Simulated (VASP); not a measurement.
# BP (P6_3mc) in VASP: a series of runs

Runs on BP. Level: PBE. Tasks: single point, relaxation of cell and atoms.

Everything below comes from runs of VASP 6.6.1. Logs are shortened: lines on timing, memory, paths and dates and some standing lists are left out, and cuts for length are marked.

## Step 1: The crystal as given

The structure is hexagonal, space group P6_3mc (No. 186). The conventional cell has a = 3.200 Å, b = 3.200 Å, c = 5.306 Å, α = 90.00°, β = 90.00°, γ = 120.00°. Around B (site symmetry 3m) lie 4 P at 1.96 to 1.99 Å. P (site symmetry 3m) has 4 B at 1.96 to 1.99 Å as nearest neighbours.

Measurements of this composition are mostly on another form, of space group No. 216.

## Step 2: Single point, PBE

File INCAR:

```
SYSTEM = BP
PREC = Accurate ; ENCUT = 520
EDIFF = 1E-6 ; ISMEAR = 0
SIGMA = 0.02 ; LREAL = .False.
LASPH = .True. ; NELM = 100
ALGO = Normal ; ISIF = 2
LWAVE = .False. ; LCHARG = .False.
GGA = PE ; NBANDS = 16
```

File KPOINTS:

```
regular mesh
0
Gamma
  12 12 6
  0 0 0
```

File POSCAR:

```
BP
1.0
    3.1997435210      0.0000000000      0.0000000000
   -1.5998717605      2.7710591747      0.0000000000
    0.0000000000      0.0000000000      5.3056159549
B P
2 2
Direct
    0.6666666667      0.3333333333      0.5003791149
    0.3333333333      0.6666666667      0.0003791149
    0.6666666667      0.3333333333      0.8746208851
    0.3333333333      0.6666666667      0.3746208851
```

Potentials or basis: VASP PAW PBE potentials, release 64 (B, P).

Command:

```bash
$ cat potpaw_PBE.64/B/POTCAR potpaw_PBE.64/P/POTCAR > POTCAR
$ mpirun -np 1 vasp_std > vasp.out
```

OUTCAR:

```text
SYSTEM = BP
   PREC = Accurate
   ENCUT = 520
   EDIFF = 1E-6
   ISMEAR = 0
   LREAL = .False.
   LASPH = .True.
   NELM = 100
   ISIF = 2
   GGA = PE

 ion  position               nearest neighbor table
   1  0.667  0.333  0.500-   4 1.96   4 1.96   4 1.96   3 1.99
   2  0.333  0.667  0.000-   3 1.96   3 1.96   3 1.96   4 1.99
   3  0.667  0.333  0.875-   2 1.96   2 1.96   2 1.96   1 1.99
   4  0.333  0.667  0.375-   1 1.96   1 1.96   1 1.96   2 1.99

  LATTYP: Found a hexagonal cell.
 ALAT       =     3.1997435210
 C/A-ratio  =     1.6581378851

  Lattice vectors:

 A1 = (   3.1997435210,   0.0000000000,   0.0000000000)
 A2 = (  -1.5998717605,   2.7710591747,   0.0000000000)
 A3 = (   0.0000000000,   0.0000000000,   5.3056159549)

Analysis of symmetry for initial positions (statically):
=====================================================================
 Subroutine PRICEL returns:
 Original cell was already a primitive cell.

 Routine SETGRP: Setting up the symmetry group for a
 hexagonal supercell.

 Subroutine GETGRP returns: Found 12 space group operations
 (whereof  6 operations were pure point group operations)
 out of a pool of 24 trial point group operations.

The static configuration has the point symmetry C_3v.
 The point group associated with its full space group is C_6v.

Analysis of symmetry for dynamics (positions and initial velocities):
=====================================================================
 Subroutine PRICEL returns:
 Original cell was already a primitive cell.

 Routine SETGRP: Setting up the symmetry group for a
 hexagonal supercell.

 Subroutine GETGRP returns: Found 12 space group operations
 (whereof  6 operations were pure point group operations)
 out of a pool of 24 trial point group operations.

The dynamic configuration has the point symmetry C_3v.
 The point group associated with its full space group is C_6v.

 Subroutine INISYM returns: Found 12 space group operations
 (whereof  6 operations are pure point group operations),
 and found     1 'primitive' translations

----------------------------------------------------------------------------------------

                                     Primitive cell

  volume of cell :      47.0432

  direct lattice vectors                    reciprocal lattice vectors
     3.199743521  0.000000000  0.000000000     0.312525049  0.180436421  0.000000000
    -1.599871760  2.771059175  0.000000000     0.000000000  0.360872842  0.000000000
     0.000000000  0.000000000  5.305615955     0.000000000  0.000000000  0.188479530

  length of vectors
     3.199743521  3.199743521  5.305615955     0.360872842  0.360872842  0.188479530

  position of ions in fractional coordinates (direct lattice)
     0.666666667  0.333333333  0.500379115
     0.333333333  0.666666667  0.000379115
     0.666666667  0.333333333  0.874620885
     0.333333333  0.666666667  0.374620885

  ion indices of the primitive-cell ions
   primitive index   ion index
                 1           1
                 2           2
                 3           3
                 4           4

----------------------------------------------------------------------------------------

 KPOINTS: regular mesh

Automatic generation of k-mesh.
 Grid dimensions read from file:
 generate k-points for:   12   12    6

 Generating k-lattice:

  Cartesian coordinates                     Fractional coordinates (reciprocal lattice)
     0.026043754  0.015036368  0.000000000     0.083333333  0.000000000  0.000000000
     0.000000000  0.030072737  0.000000000     0.000000000  0.083333333  0.000000000
     0.000000000  0.000000000  0.031413255     0.000000000  0.000000000  0.166666667

  Length of vectors
     0.030072737  0.030072737  0.031413255

  Shift w.r.t. Gamma in fractional coordinates (k-lattice)
     0.000000000  0.000000000  0.000000000

 Subroutine IBZKPT returns following result:
 ===========================================

 Found     76 irreducible k-points:

 Following reciprocal coordinates:
            Coordinates               Weight
  0.000000  0.000000  0.000000      1.000000
  0.083333 -0.000000  0.000000      6.000000
  0.166667  0.000000  0.000000      6.000000
  0.250000  0.000000  0.000000      6.000000
  0.333333  0.000000  0.000000      6.000000
  0.416667  0.000000  0.000000      6.000000
[... 16 lines left out ...]
  0.250000  0.000000  0.166667     12.000000
  0.333333  0.000000  0.166667     12.000000
 [... further k-points ...]
   k-points           NKPTS =     76   k-points in BZ     NKDIM =     76   number of bands    NBANDS=     16
   number of dos      NEDOS =    301   number of ions     NIONS =      4
   total plane-waves  NPLWV =  23040
   dimension x,y,z NGX =    24 NGY =   24 NGZ =   40
   dimension x,y,z NGXF=    48 NGYF=   48 NGZF=   80
   ions per type =               2   2
   NGX,Y,Z   is equivalent  to a cutoff of  12.47, 12.47, 12.53 a.u.
   NGXF,Y,Z  is equivalent  to a cutoff of  24.94, 24.94, 25.07 a.u.
 SYSTEM =  BP
   PREC   = accura    normal or accurate (medium, high low for compatibility)
   ISTART =      0    job   : 0-new  1-cont  2-samecut
   ICHARG =      2    charge: 1-file 2-atom 10-const
   ISPIN  =      1    spin polarized calculation?
   LNONCOLLINEAR =      F non collinear calculations
   LSORBIT =      F    spin-orbit coupling
   LASPH  =      T    aspherical Exc in radial PAW
   ENCUT  =  520.0 eV  38.22 Ry    6.18 a.u.   5.95  5.95  9.86*2*pi/ulx,y,z
   NELM   =    100;   NELMIN=  2; NELMDL= -5     # of ELM steps
   EDIFF  = 0.1E-05   stopping-criterion for ELM
   LREAL  =      F    real-space projection
   EDIFFG = 0.1E-04   stopping-criterion for IOM
   NSW    =      0    number of steps for IOM
   IBRION =     -1    ionic relax: 0-MD 1-quasi-New 2-CG
   NFREE  =      0    steps in history (QN), initial steepest desc. (CG)
   ISIF   =      2    stress and relaxation
   ISYM   =      2    0-nonsym 1-usesym 2-fastsym
   POTIM  = 0.5000    time-step for ionic-motion
   TEBEG  =    0.0;   TEEND  =   0.0 temperature during run
   PSTRESS=    0.0 pullay stress
   NELECT =      16.0000    total number of electrons
   NUPDOWN=      -1.0000    fix difference up-down
   EMIN   =  10.00;   EMAX   =-10.00  energy-range for DOS
   EFERMI =   0.00;   METHOD = LEGACY
   ISMEAR =     0;   SIGMA  =   0.02  broadening in eV -4-tet -1-fermi 0-gaus
   EFERMI_NEDOS =   21; number of points for ismear=-14 and -15
   IALGO  =     38    algorithm
   IMIX   =      4    mixing-type and parameters
     AMIX     =   0.40;   BMIX     =  1.00
     AMIX_MAG =   1.60;   BMIX_MAG =  1.00
  volume/ion in A,a.u.               =      11.76        79.37
  Fermi-wavevector in a.u.,A,eV,Ry     =   1.142745  2.159474 17.767379  1.305866
  Thomas-Fermi vector in A             =   2.279442
   LORBIT       =      0    0 simple, 1 ext, 2 COOP (PROOUT), +10 PAW based schemes
   GGA     = PE    functional components
   LHFCALC =     F    Hartree Fock is set to
   AEXX    =    0.0000 exact exchange contribution
   IVDW    =     0    specifies the selected vdW correction
   LEPSILON=     F    determine dielectric tensor
   LRPA    =     F    only Hartree local field effects (RPA)
 non-spin polarized calculation
 Gauss-broadening in eV      SIGMA  =   0.02
  energy-cutoff  :      520.00
  volume of cell :       47.04
 maximum number of plane-waves:      1290
 NGX is ok and might be reduce to    24
   NGX = 11   NGY = 11   NGZ = 19

 number of electron      16.0000001 magnetization

 Free energy of the ion-electron system (eV)
  ---------------------------------------------------
  ext. energy  EPLUGINS =         0.00000000
  ---------------------------------------------------
  free energy    TOTEN  =       -25.81842760 eV

  energy without entropy =      -25.81842760  energy(sigma->0) =      -25.81842760

 E-fermi :   7.7884     XC(G=0): -10.8747

 val. band max:        7.6528448981   @ k =   0.0000   0.0000   0.0000
 cond. band min:       8.7227566958   @ k =   0.3333   0.3333   0.0000
 fundamental gap:      1.0699117978
 Fermi energy:         7.7884392455

 k-point     1 :       0.0000    0.0000    0.0000
  band No.  band energies     occupation
      1      -8.0618      2.00000
      2      -4.8557      2.00000
      3      -1.6462      2.00000
      4       5.5467      2.00000
      5       5.5467      2.00000
      6       7.2235      2.00000
[... 8 lines left out ...]
     15      15.2669      0.00000
     16      16.9440      0.00000

 k-point     2 :       0.0833   -0.0000    0.0000
  band No.  band energies     occupation
      1      -7.9502      2.00000
      2      -4.7520      2.00000
      3      -1.5510      2.00000
      4       4.8090      2.00000
      5       5.3011      2.00000
      6       7.0368      2.00000
[... 8 lines left out ...]
     15      15.6647      0.00000
     16      16.0856      0.00000

 k-point     3 :       0.1667    0.0000    0.0000
  band No.  band energies     occupation
      1      -7.6177      2.00000
      2      -4.4468      2.00000
      3      -1.2767      2.00000
      4       3.2868      2.00000
      5       4.7578      2.00000
      6       5.6919      2.00000
[... 8 lines left out ...]
     15      14.9996      0.00000
     16      16.7263      0.00000

 k-point     4 :       0.2500    0.0000    0.0000
  band No.  band energies     occupation
      1      -7.0731      2.00000
      2      -3.9666      2.00000
      3      -0.8835      2.00000
      4       1.6991      2.00000
      5       4.1065      2.00000
      6       4.1862      2.00000
[... 8 lines left out ...]
     15      16.2333      0.00000
     16      17.2288      0.00000

 k-point     5 :       0.3333    0.0000    0.0000
  band No.  band energies     occupation
      1      -6.3395      2.00000
      2      -3.4086      2.00000
      3      -0.7341      2.00000
      4       0.6928      2.00000
      5       2.5488      2.00000
      6       3.7251      2.00000
[... 8 lines left out ...]
     15      17.4344      0.00000
     16      17.5354      0.00000

 k-point     6 :       0.4167    0.0000    0.0000
  band No.  band energies     occupation
      1      -5.4913      2.00000
      2      -3.1868      2.00000
      3      -1.0947      2.00000
      4       0.9086      2.00000
      5       1.2105      2.00000
      6       3.4328      2.00000
[... 8 lines left out ...]
     15      17.0783      0.00000
     16      18.6954      0.00000
[... 267 lines left out ...]
 k-point    21 :       0.0833   -0.0000    0.1667
  band No.  band energies     occupation
      1      -7.8283      2.00000
      2      -5.2328      2.00000
      3      -0.8488      2.00000
      4       4.9108      2.00000
      5       5.3999      2.00000
      6       6.1601      2.00000
[... 8 lines left out ...]
     15      15.7184      0.00000
     16      16.6426      0.00000

 k-point    22 :       0.1667    0.0000    0.1667
  band No.  band energies     occupation
      1      -7.4965      2.00000
      2      -4.9216      2.00000
      3      -0.5924      2.00000
      4       3.4015      2.00000
      5       4.8593      2.00000
      6       5.2249      2.00000
[... 8 lines left out ...]
     15      15.4978      0.00000
     16      16.6982      0.00000

 k-point    23 :       0.2500    0.0000    0.1667
  band No.  band energies     occupation
      1      -6.9534      2.00000
      2      -4.4258      2.00000
      3      -0.2707      2.00000
      4       1.8649      2.00000
      5       3.6731      2.00000
      6       4.2898      2.00000
[... 8 lines left out ...]
     15      15.9706      0.00000
     16      17.0007      0.00000

 k-point    24 :       0.3333    0.0000    0.1667
  band No.  band energies     occupation
      1      -6.2228      2.00000
      2      -3.8159      2.00000
      3      -0.4900      2.00000
      4       1.1552      2.00000
      5       2.1294      2.00000
      6       3.8297      2.00000
[... 8 lines left out ...]
     15      17.3518      0.00000
     16      17.8395      0.00000

 [... further k-points ...]

------------------------ aborting loop because EDIFF is reached ----------------------------------------

  FORCE on cell =-STRESS in cart. coord.  units (eV):
  Direction    XX          YY          ZZ          XY          YZ          ZX
  --------------------------------------------------------------------------------------
  -------------------------------------------------------------------------------------
  Total       -0.0668756     -0.0668756     -0.0706101      0.0000000      0.0000000      0.0000000
  in kB       -2.2776226     -2.2776226     -2.4048108      0.0000000      0.0000000      0.0000000
  external PRESSURE =      -2.3200187 kB  Pullay stress =       0.0000000 kB

 VOLUME and BASIS-vectors are now :
 -----------------------------------------------------------------------------
  energy-cutoff  :      520.00
  volume of cell :       47.04
      direct lattice vectors                 reciprocal lattice vectors
     3.199743521  0.000000000  0.000000000     0.312525049  0.180436421  0.000000000
    -1.599871760  2.771059175  0.000000000     0.000000000  0.360872842  0.000000000
     0.000000000  0.000000000  5.305615955     0.000000000  0.000000000  0.188479530

 POSITION                                       TOTAL-FORCE (eV/Angst)
 -----------------------------------------------------------------------------------
      1.59987      0.92369      2.65482        -0.000000     -0.000000     -0.001173
     -0.00000      1.84737      0.00201         0.000000      0.000000     -0.001173
      1.59987      0.92369      4.64040         0.000000      0.000000      0.001173
     -0.00000      1.84737      1.98759         0.000000      0.000000      0.001173
 -----------------------------------------------------------------------------------
    total drift:                               -0.000000      0.000000     -0.000024

  FREE ENERGIE OF THE ION-ELECTRON SYSTEM (eV)
  ---------------------------------------------------
  free  energy   TOTEN  =       -25.8184276030 eV

  energy  without entropy=      -25.8184276030  energy(sigma->0) =      -25.81842760
```

Wall time 17 s (1 thread of Intel Xeon 6975P-C (Granite Rapids), shared host); peak memory 0.18 GiB.

What came out:

- Free energy: -25.8184 eV
- Pressure: -0.2 GPa
- Band gap on the k mesh: 1.07 eV, indirect (least direct gap 2.74 eV)

## Step 3: Relaxation of cell and atoms, PBE

This run uses another cell than the first one, of 11.64 Å³/atom, 0.990 times its volume.

File INCAR:

```
PREC = Accurate ; ENCUT = 600
EDIFF = 1E-6 ; ISMEAR = 0
SIGMA = 0.02 ; LREAL = F
LASPH = T ; NELM = 100
ALGO = Normal ; ISIF = 3
LWAVE = F ; LCHARG = F
GGA = PE ; IBRION = 2
NSW = 100 ; EDIFFG = -0.005
```

File KPOINTS:

```
regular mesh
0
Gamma
  12 12 6
```

File POSCAR:

```
BP
1.0
    3.1883156361      0.0000000000      0.0000000000
   -1.5941578181      2.7611623362      0.0000000000
    0.0000000000      0.0000000000      5.2900735300
B P
2 2
Direct
    0.6666666700      0.3333333300      0.5004073400
    0.3333333300      0.6666666700      0.0004073400
    0.6666666700      0.3333333300      0.8745926600
    0.3333333300      0.6666666700      0.3745926600
```

Potentials or basis: VASP PAW PBE potentials, release 64 (B, P).

Command:

```bash
$ cat potpaw_PBE.64/B/POTCAR potpaw_PBE.64/P/POTCAR > POTCAR
$ mpirun -np 1 vasp_std > vasp.out
```

It took 51 s on 1 thread of Intel Xeon 6975P-C (Granite Rapids), shared host; peak memory 0.2 GiB.

It converged, with:

| Property | Result |
| --- | --- |
| Free energy | -25.8214 eV |
| Relaxed volume | 11.75 Å³/atom |
| Relaxed cell | a = 3.198 Å, b = 3.198 Å, c = 5.303 Å, α = 90.00°, β = 90.00°, γ = 120.00° |
| Space group after relaxing (to 0.05 Å) | P6_3mc (No. 186) |
| Energy gained by relaxing | 0.4 meV/atom |
| Ionic steps | 5 |
| Pressure after relaxing | 0.0 GPa |
| Largest force after relaxing | 0.005 eV/Å |
| Band gap on the k mesh | 1.07 eV, indirect (least direct gap 2.74 eV) |

Forces in eV/Å, atoms in the order of the input:
```
B    0.000  0.000  0.005
B    0.000  0.000  0.005
P    0.000  0.000 -0.005
P    0.000  0.000 -0.005
```

Step by step:
```tsv
step	energy change (eV)	largest force (eV/Å)	pressure (GPa)	volume (Å³)
1	0.0000	0.0038	1.43	46.57
2	-0.0008	0.0178	-1.03	47.28
3	-0.0018	0.0088	0.01	46.97
4	-0.0018	0.0091	0.00	46.98
5	-0.0018	0.0049	-0.02	46.98
```

Final structure:
```yaml
crystal:
  lattice:
    - [3.19833, 0.00000, 0.00000]
    - [-1.59916, 2.76983, 0.00000]
    - [0.00000, 0.00000, 5.30342]
  atoms:
    - { symbol: B, position: [0.66667, 0.33333, 0.50035] }
    - { symbol: B, position: [0.33333, 0.66667, 0.00035] }
    - { symbol: P, position: [0.66667, 0.33333, 0.87465] }
    - { symbol: P, position: [0.33333, 0.66667, 0.37465] }
```

Levels at points of the mesh, in eV from the valence-band top:
| k point | band 6 | band 7 | band 8 | band 9 | band 10 | band 11 |
| --- | --- | --- | --- | --- | --- | --- |
| (0.00, 0.00, 0.00) | -0.43 | 0.00 | 0.00 | 2.74 | 2.74 | 3.16 |
| (0.50, 0.00, 0.00) | -4.32 | -4.19 | -2.06 | 1.19 | 3.77 | 4.48 |
| (0.00, 0.00, 0.50) | -1.28 | -1.28 | -1.28 | 3.66 | 3.66 | 4.14 |
| (0.50, 0.00, 0.50) | -3.43 | -3.31 | -3.31 | 2.17 | 2.17 | 2.71 |

A k mesh can miss the band edges. Expect the measured gap to be larger: semilocal functionals such as PBE lack the derivative discontinuity.

(Continued in part 2 of 2.)
